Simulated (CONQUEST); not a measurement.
SrB6 under changes of volume

One of the cells (10.509 Å³/atom); the others are scaled copies at fixed shape and fractional positions:

```xyz
7
Lattice="4.1900 0.0000 0.0000 0.0000 4.1900 0.0000 0.0000 0.0000 4.1900" Properties=species:S:1:pos:R:3 pbc="T T T"
Sr    0.0000    0.0000    0.0000
B     2.0950    3.3227    2.0950
B     2.0950    0.8673    2.0950
B     2.0950    2.0950    0.8673
B     2.0950    2.0950    3.3227
B     3.3227    2.0950    2.0950
B     0.8673    2.0950    2.0950
```

| Item | Value |
| --- | --- |
| Program | CONQUEST 1.3 |
| Functional | PBE |
| Potentials or basis | PseudoDojo NC PBE, DZP, grid of 40 × 40 × 40 points |
| k mesh | 6 × 6 × 6 |
| Occupations | fermi-dirac, width 0.05 eV |
| Spin | no spin polarisation |

| volume (Å³/atom) | energy over the lowest point (meV/atom) | pressure (GPa) | largest force (eV/Å) |
| --- | --- | --- | --- |
| 9.878 | 37.75 | 14.9 | 1.569 |
| 10.088 | ? | ? | ? |
| 10.298 | 9.73 | 7.0 | 1.225 |
| 10.509 | 2.82 | 3.8 | 1.046 |
| 10.719 | 0.00 | 0.5 | 0.889 |
| 10.929 | 1.27 | -2.5 | 0.749 |
| 11.139 | 6.12 | -4.8 | 0.613 |

**Question.** What does the run at 10.088 Å³/atom give?

**Answer.** Energy over the lowest point 21.18 meV/atom; pressure 10.5 GPa; largest force 1.404 eV/Å.

Worked out: A Birch-Murnaghan fit of order 3 (a polynomial in V^(-2/3)) to the other rows has its minimum at 10.76 Å³/atom with B0 = V·E''(V) = 151 GPa and B' = 2.8 at fixed shape and positions, which overstates the stiffness. It gives 21.29 meV/atom at 10.088 Å³/atom, against the run's 21.18, and -dE/dV = 10.6 GPa, against 10.5.

Energies are extrapolated to zero smearing.

Caveats: the basis of atomic orbitals isn't converged, which shifts pressures, moduli and gaps; forces of over 1 eV/Å show positions far from the minimum, so gaps and moduli don't describe the material at rest (some runs).

Run times: 7 timed runs behind this (PBE equation of state) needed 4 to 4.8 min of wall time each (median 4.1 min), on one thread of Intel Xeon Platinum 8375C (Ice Lake). Launch command: `OMP_NUM_THREADS=1 Conquest`. The hosts were shared with other jobs.
